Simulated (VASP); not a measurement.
Write the native input for VASP 6.6.1 that does the following.

```yaml
Task: single point
Functional: PBE
Potentials_or_basis: VASP PAW PBE potentials, release 64 (Ru_pv, Nb_sv)
Cutoff: 520 eV
k_mesh: 9 × 9 × 8
Occupations: fermi-dirac, width 0.05 eV
Spin: no spin polarisation
Dipole_correction: no
Further_INCAR_settings: ALGO = Normal; EDIFF = 1e-06; NBANDS = 20
```

The structure of NbRu lies in POSCAR:

```
NbRu
1.0
    2.9387583261      0.0000000000      0.0000000000
    0.0000000000      2.9387583261      0.0000000000
    0.0000000000      0.0000000000      3.3110010475
Ru Nb
1 1
Direct
    0.5000000000      0.5000000000      0.5000000000
    0.0000000000      0.0000000000      0.0000000000
```

The cell isn't the ideal one: volume scaled by 0.94.

The input as run:

INCAR

```
PREC = Accurate ; ENCUT = 520
EDIFF = 1E-6 ; ISMEAR = -1
SIGMA = 0.05 ; LREAL = F
LASPH = T ; NELM = 100
ALGO = Normal ; ISIF = 2
LWAVE = F ; LCHARG = F
GGA = PE ; NBANDS = 20
```

KPOINTS

```
regular mesh
0
Gamma
  9 9 8
```

Potentials or basis: VASP PAW PBE potentials, release 64 (Ru_pv, Nb_sv).

The run is started by

```sh
$ cat potpaw_PBE.64/Ru_pv/POTCAR potpaw_PBE.64/Nb_sv/POTCAR > POTCAR
$ mpirun -np 1 vasp_std > vasp.out
```

It gave:

```json
{
  "Pressure": "32.8 GPa",
  "Band gap on the k mesh": "none (metal or under the smearing width)"
}
```

Caveat: so large a pressure means that the cell lies far from this level's equilibrium, or that cutoff or potentials fall short.

It took 41 s on 1 thread of Intel(R) Xeon(R) Platinum 8488C (Sapphire Rapids) (shared host), peak memory 0.17 GiB.
